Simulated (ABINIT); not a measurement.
# SrSi (Cmcm) in ABINIT: a series of runs

Aim: see how the results for SrSi move with the level of theory and the settings. Levels: PBE, LDA. Tasks: single point.

All numbers are computed with ABINIT 10.8.3 (patched build); they aren't measurements. Logs are shortened: lines on timing, memory, paths and dates and some standing lists are left out, and cuts for length are marked. The log counts tension as positive stress, the text compression.

**1. The crystal as given**

The structure is orthorhombic, space group Cmcm (No. 63). The conventional cell has a = 4.830 Å, b = 11.330 Å, c = 4.040 Å, α = 90.00°, β = 90.00°, γ = 90.00°. Sr (site symmetry m2m) has 7 Si at 3.26 to 3.36 Å as nearest neighbours. Si (site symmetry m2m) is surrounded by 2 Si at 2.51 Å.

**2. Single point, PBE**

Contents of run.abi:

```
# Pseudopotentials
pp_dirpath "./"
pseudos "Sr.upf, Si.upf"

# Structure
acell 3*1.0
rprim
     4.5636885910   -10.7052984960     0.0000000000
     4.5636885910    10.7052984960     0.0000000000
     0.0000000000     0.0000000000     7.6344935435
ntypat 2
znucl 38 14
natom 4
typat 1 1 2 2
xred
     0.3600000000     0.6400000000     0.2500000000
     0.6400000000     0.3600000000     0.7500000000
     0.0660000000     0.9340000000     0.2500000000
     0.9340000000     0.0660000000     0.7500000000
chkprim 0
chksymtnons 0
tolsym 1.0e-6

# Plane-wave basis
ecut 26.0

# k points
kptopt 1
ngkpt 4 4 5
nshiftk 1
shiftk 0.0 0.0 0.0

# Exchange and correlation
ixc 11

# Bands and occupations
nband 18
occopt 3
tsmear 0.00183747

# SCF cycle
nstep 100
tolvrs 1.0e-10

# Output
iomode 3
prtwf 0
prteig 0
prtebands 0
enunit 1
prtden 1
prtvha 1
prtvclmb 1
prtpot 1
prtelf 1
```

Potentials or basis: PseudoDojo NC SR PBE v0.4.1 standard.

Started as:

```bash
> abinit run.abi > log 2>&1
```

run.abo:

```text
.Version 10.8.3 of ABINIT
 Symmetries : space group Cm c m (# 63); Bravais oC (1-face-center ortho.)
================================================================================
 Values of the parameters that define the memory need of the present run
     intxc =       0    ionmov =       0      iscf =       7    lmnmax =       6
     lnmax =       6     mgfft =      54  mpssoang =       3    mqgrid =    3001
     natom =       4  nloc_mem =       1    nspden =       1   nspinor =       1
    nsppol =       1      nsym =       8    n1xccc =    2501    ntypat =       2
    occopt =       3   xclevel =       2
       mpw =        4744          nfft =      104976          nkpt =          21
================================================================================
================================================================================

--------------------------------------------------------------------------------
------------- Echo of variables that govern the present computation ------------
--------------------------------------------------------------------------------
 -outvars: echo values of preprocessed input variables --------
            acell      1.0000000000E+00  1.0000000000E+00  1.0000000000E+00 Bohr
              amu      8.76200000E+01  2.80855000E+01
          chkprim           0
      chksymtnons           0
             ecut      2.60000000E+01 Hartree
           enunit           1
              ixc          11
         kptrlatt        4    0    0      0    4    0      0    0    5
          kptrlen      3.65095087E+01
            natom           4
            nband          18
            ngfft          54      54      36
             nkpt          21
            nstep         100
             nsym           8
           ntypat           2
           occopt           3
        prtebands           0
           prteig           0
           prtelf           1
           prtpot           1
         prtvclmb           1
           prtvha           1
            prtwf           0
            rprim      4.5636885910E+00 -1.0705298496E+01  0.0000000000E+00
                       4.5636885910E+00  1.0705298496E+01  0.0000000000E+00
                       0.0000000000E+00  0.0000000000E+00  7.6344935435E+00
          spgroup          63
           tolsym      1.00000000E-06
           tolvrs      1.00000000E-10
           tsmear      1.83747000E-03 Hartree
            typat      1  1  2  2
           xangst      2.4149999984E+00  1.5861999989E+00  1.0099999993E+00
                       2.4149999984E+00 -1.5861999989E+00  3.0299999979E+00
                       2.4149999984E+00  4.9172199967E+00  1.0099999993E+00
                       2.4149999984E+00 -4.9172199967E+00  3.0299999979E+00
            xcart      4.5636885910E+00  2.9974835789E+00  1.9086233859E+00
                       4.5636885910E+00 -2.9974835789E+00  5.7258701576E+00
                       4.5636885910E+00  9.2921990945E+00  1.9086233859E+00
                       4.5636885910E+00 -9.2921990945E+00  5.7258701576E+00
             xred      3.6000000000E-01  6.4000000000E-01  2.5000000000E-01
                       6.4000000000E-01  3.6000000000E-01  7.5000000000E-01
                       6.6000000000E-02  9.3400000000E-01  2.5000000000E-01
                       9.3400000000E-01  6.6000000000E-02  7.5000000000E-01
            znucl       38.00000   14.00000

================================================================================

 chkinp: Checking input parameters for consistency.

================================================================================
== DATASET  1 ==================================================================

--- !DatasetInfo
iteration_state: {dtset: 1, }
dimensions: {natom: 4, nkpt: 21, mband: 18, nsppol: 1, nspinor: 1, nspden: 1, mpw: 4744, }
cutoff_energies: {ecut:  26.0, pawecutdg:  -1.0, }
electrons: {nelect:   2.80000000E+01, charge:   0.00000000E+00, occopt:   3.00000000E+00, tsmear:   1.83747000E-03, }
meta: {optdriver: 0, ionmov: 0, optcell: 0, iscf: 7, paral_kgb: 0, }
...

 Exchange-correlation functional for the present dataset will be:
  GGA: Perdew-Burke-Ernzerhof functional - ixc=11
  J.P.Perdew, K.Burke, M.Ernzerhof, PRL 77, 3865 (1996)

 Real(R)+Recip(G) space primitive vectors, cartesian coordinates (Bohr,Bohr^-1):
 R(1)=  4.5636886-10.7052985  0.0000000  G(1)=  0.1095605 -0.0467058  0.0000000
 R(2)=  4.5636886 10.7052985  0.0000000  G(2)=  0.1095605  0.0467058  0.0000000
 R(3)=  0.0000000  0.0000000  7.6344935  G(3)=  0.0000000  0.0000000  0.1309845
 Unit cell volume ucvol=  7.4597627E+02 bohr^3
 Angles (23,13,12)=  9.00000000E+01  9.00000000E+01  1.33822717E+02 degrees

 getcut: wavevector=  0.0000  0.0000  0.0000  ngfft=  54  54  36
         ecut(hartree)=     26.000   => boxcut(ratio)=   2.02179

[... 58 lines left out ...]
- [  4.5636886,  10.7052985,   0.0000000, ]
- [  0.0000000,   0.0000000,   7.6344935, ]
lattice_lengths: [  11.63747,   11.63747,    7.63449, ]
lattice_angles: [ 90.000,  90.000, 133.823, ] # degrees, (23, 13, 12)
lattice_volume:   7.4597627E+02
convergence: {deltae: -7.816E-13, res2:  2.852E-11, residm:  1.658E-04, diffor: null, }
etotal    :  -7.69978321E+01
entropy   :   0.00000000E+00
fermie    :   2.30351992E-01
cartesian_stress_tensor: # hartree/bohr^3
- [  3.27793834E-05,   0.00000000E+00,   0.00000000E+00, ]
- [  0.00000000E+00,   1.59003176E-05,   0.00000000E+00, ]
- [  0.00000000E+00,   0.00000000E+00,   1.02497127E-05, ]
pressure_GPa:  -5.7792E-01
xred      :
- [  3.6000E-01,   6.4000E-01,   2.5000E-01, Sr]
- [  6.4000E-01,   3.6000E-01,   7.5000E-01, Sr]
- [  6.6000E-02,   9.3400E-01,   2.5000E-01, Si]
- [  9.3400E-01,   6.6000E-02,   7.5000E-01, Si]
cartesian_forces: # hartree/bohr
- [ -9.54227505E-20,  -8.91108219E-04,  -0.00000000E+00, ]
- [  9.54227505E-20,   8.91108219E-04,  -0.00000000E+00, ]
- [  3.30940653E-19,   5.66341210E-03,  -0.00000000E+00, ]
- [ -3.30940653E-19,  -5.66341210E-03,  -0.00000000E+00, ]
force_length_stats: {min:   8.91108219E-04, max:   5.66341210E-03, mean:   3.27726016E-03, }
...

 Integrated electronic density in atomic spheres:
 ------------------------------------------------
 Atom  Sphere_radius  Integrated_density
    1        2.00000          6.76691586
    2        2.00000          6.76691586
    3        2.00000          1.68712015
    4        2.00000          1.68712015
================================================================================

 ----iterations are completed or convergence reached----

 Mean square residual over all n,k,spin=   11.557E-07; max=  16.579E-05
 reduced coordinates (array xred) for    4 atoms
       0.360000000000      0.640000000000      0.250000000000
       0.640000000000      0.360000000000      0.750000000000
       0.066000000000      0.934000000000      0.250000000000
       0.934000000000      0.066000000000      0.750000000000
 rms dE/dt=  3.5435E-02; max dE/dt=  6.0629E-02; dE/dt below (all hartree)
    1      -0.009539579474      0.009539579474      0.000000000000
    2       0.009539579474     -0.009539579474      0.000000000000
    3       0.060628516996     -0.060628516996      0.000000000000
    4      -0.060628516996      0.060628516996      0.000000000000

 cartesian coordinates (angstrom) at end:
    1      2.41499999837686     1.58619999892316     1.00999999931638
    2      2.41499999837686    -1.58619999892316     3.02999999794913
    3      2.41499999837686     4.91721999666181     1.00999999931638
    4      2.41499999837686    -4.91721999666181     3.02999999794913

 cartesian forces (hartree/bohr) at end:
    1     -0.00000000000000    -0.00089110821874    -0.00000000000000
    2      0.00000000000000     0.00089110821874    -0.00000000000000
    3      0.00000000000000     0.00566341209619    -0.00000000000000
    4     -0.00000000000000    -0.00566341209619    -0.00000000000000
 frms,max,avg= 2.3405238E-03 5.6634121E-03   0.000E+00  0.000E+00  0.000E+00 h/b

 cartesian forces (eV/Angstrom) at end:
    1     -0.00000000000000    -0.04582262698403    -0.00000000000000
    2      0.00000000000000     0.04582262698403    -0.00000000000000
    3      0.00000000000000     0.29122435915398    -0.00000000000000
    4     -0.00000000000000    -0.29122435915398    -0.00000000000000
 frms,max,avg= 1.2035457E-01 2.9122436E-01   0.000E+00  0.000E+00  0.000E+00 e/A
 length scales=  1.000000000000  1.000000000000  1.000000000000 bohr
              =  0.529177210544  0.529177210544  0.529177210544 angstroms
 Fermi (or HOMO) energy (eV) =   6.26820   Average Vxc (eV)=  -9.15176
 Eigenvalues (   eV  ) for nkpt=  21  k points:
 kpt#   1, nband= 18, wtk=  0.01250, kpt=  0.0000  0.0000  0.0000 (reduced coord)
 -29.29121  -29.24237  -11.56100  -11.36477  -11.29883  -11.28275  -11.17490  -11.13192
  -3.41902    1.00174    4.00332    4.09472    4.56751    5.88886    7.24385    7.28954
   8.79202    9.27384
 prteigrs : prtvol=0 or 1, do not print more k-points.

--- !EnergyTerms
iteration_state     : {dtset: 1, }
comment             : Components of total free energy in Hartree
kinetic             :  2.14034533640018E+01
hartree             :  1.17733132326271E+01
xc                  : -1.98422778947153E+01
Ewald energy        : -5.44515881885574E+01
psp_core            :  1.66543469532412E+00
local_psp           : -4.87655939109601E+01
non_local_psp       :  1.12199264284430E+01
internal            : -7.69973322738368E+01
'-kT*entropy'       : -4.99842004097860E-04
total_energy        : -7.69978321158409E+01
total_energy_eV     : -2.09521774980735E+03
band_energy         : -8.18965064651172E+00
...

 Cartesian components of stress tensor (hartree/bohr^3)
  sigma(1 1)=  3.27793834E-05  sigma(3 2)=  0.00000000E+00
  sigma(2 2)=  1.59003176E-05  sigma(3 1)=  0.00000000E+00
  sigma(3 3)=  1.02497127E-05  sigma(2 1)=  0.00000000E+00

-Cartesian components of stress tensor (GPa)         [Pressure= -5.7792E-01 GPa]
- sigma(1 1)=  9.64402756E-01  sigma(3 2)=  0.00000000E+00
- sigma(2 2)=  4.67803496E-01  sigma(3 1)=  0.00000000E+00
- sigma(3 3)=  3.01556958E-01  sigma(2 1)=  0.00000000E+00

== END DATASET(S) ==============================================================
================================================================================

 -outvars: echo values of variables after computation  --------
            acell      1.0000000000E+00  1.0000000000E+00  1.0000000000E+00 Bohr
           etotal     -7.6997832116E+01
            fcart     -9.5422750501E-20 -8.9110821874E-04 -0.0000000000E+00
                       9.5422750501E-20  8.9110821874E-04 -0.0000000000E+00
                       3.3094065298E-19  5.6634120962E-03 -0.0000000000E+00
                      -3.3094065298E-19 -5.6634120962E-03 -0.0000000000E+00
            rprim      4.5636885910E+00 -1.0705298496E+01  0.0000000000E+00
                       4.5636885910E+00  1.0705298496E+01  0.0000000000E+00
                       0.0000000000E+00  0.0000000000E+00  7.6344935435E+00
           strten      3.2779383419E-05  1.5900317631E-05  1.0249712663E-05
                       0.0000000000E+00  0.0000000000E+00  0.0000000000E+00
           xangst      2.4149999984E+00  1.5861999989E+00  1.0099999993E+00
                       2.4149999984E+00 -1.5861999989E+00  3.0299999979E+00
                       2.4149999984E+00  4.9172199967E+00  1.0099999993E+00
                       2.4149999984E+00 -4.9172199967E+00  3.0299999979E+00
             xred      3.6000000000E-01  6.4000000000E-01  2.5000000000E-01
                       6.4000000000E-01  3.6000000000E-01  7.5000000000E-01
                       6.6000000000E-02  9.3400000000E-01  2.5000000000E-01
                       9.3400000000E-01  6.6000000000E-02  7.5000000000E-01
 Calculation completed.
```

Wall time 86 s (1 thread of Intel Xeon Platinum 8259CL at 2.50GHz (Skylake/Cascade Lake), shared host); peak memory 0.11 GiB.

Results:

- Free energy: -2095.2177 eV
- Largest force: 0.291 eV/Å
- Band gap on the k mesh: none (metal or under the smearing width)
- Valence electrons inside the program's atomic spheres: Sr 6.77; Si 1.69

Forces in eV/Å, atoms in the order of the input:
```
Sr   0.000 -0.046  0.000
Sr   0.000  0.046  0.000
Si   0.000  0.291  0.000
Si   0.000 -0.291  0.000
```

Caveat: the cutoff is too short for stress, so the log's stress isn't used.

**3. Single point, LDA**

Contents of run.abi:

```
# Pseudopotentials
pp_dirpath "./"
pseudos "Sr.upf, Si.upf"

# Structure
acell 6.1582830399 6.1582830399 4.04 Angstrom
rprim
     0.3921547588    -0.9198992582     0.0000000000
     0.3921547588     0.9198992582     0.0000000000
     0.0000000000     0.0000000000     1.0000000000
ntypat 2
znucl 38 14
natom 4
typat 1 1 2 2
xcart
     2.4150000000     1.5862000000     1.0100000000
     2.4150000000    -1.5862000000     3.0300000000
     2.4150000000     4.9172200000     1.0100000000
     2.4150000000    -4.9172200000     3.0300000000 Angstrom
chkprim 0
chksymtnons 0
tolsym 1.0e-6

# Plane-wave basis
ecut 26.0

# k points
kptopt 1
ngkpt 4 4 5
nshiftk 1
shiftk 0.0 0.0 0.0

# Exchange and correlation
ixc 7

# Bands and occupations
nband 18
occopt 3
tsmear 0.05 eV

# SCF cycle
nstep 100
tolvrs 1.0e-10

# Output
iomode 3
prtwf 0
prteig 0
prtebands 0
enunit 1
prtden 1
prtvha 1
prtvclmb 1
prtpot 1
prtelf 1
```

Potentials or basis: PseudoDojo NC SR LDA v0.4.1 standard.

Started as:

```bash
> abinit run.abi > log 2>&1
```

Wall time 71 s (1 thread of Arm Neoverse V1, shared host); peak memory 0.1 GiB.

It converged, with:

* Free energy: -2099.1329 eV
* Largest force: 0.351 eV/Å
* Band gap on the k mesh: none (metal or under the smearing width)
* Valence electrons inside the program's atomic spheres: Sr 6.75; Si 1.70

Forces in eV/Å, atoms in the order of the input:
```
Sr   0.000 -0.104  0.000
Sr   0.000  0.104  0.000
Si   0.000  0.351  0.000
Si   0.000 -0.351  0.000
```

Levels at points of the mesh, in eV from the Fermi level:
```csv
k point,band 12,band 13,band 14,band 15,band 16,band 17
"(0.00, 0.00, 0.00)",-2.10,-1.63,-0.37,1.01,1.02,2.48
"(0.50, 0.00, 0.00)",-1.93,-1.88,-0.79,0.99,1.49,1.69
"(0.50, 0.50, 0.00)",-1.72,-1.06,-0.19,-0.14,1.88,1.91
```

Caveat: the cutoff is too short for stress, so the log's stress isn't used.
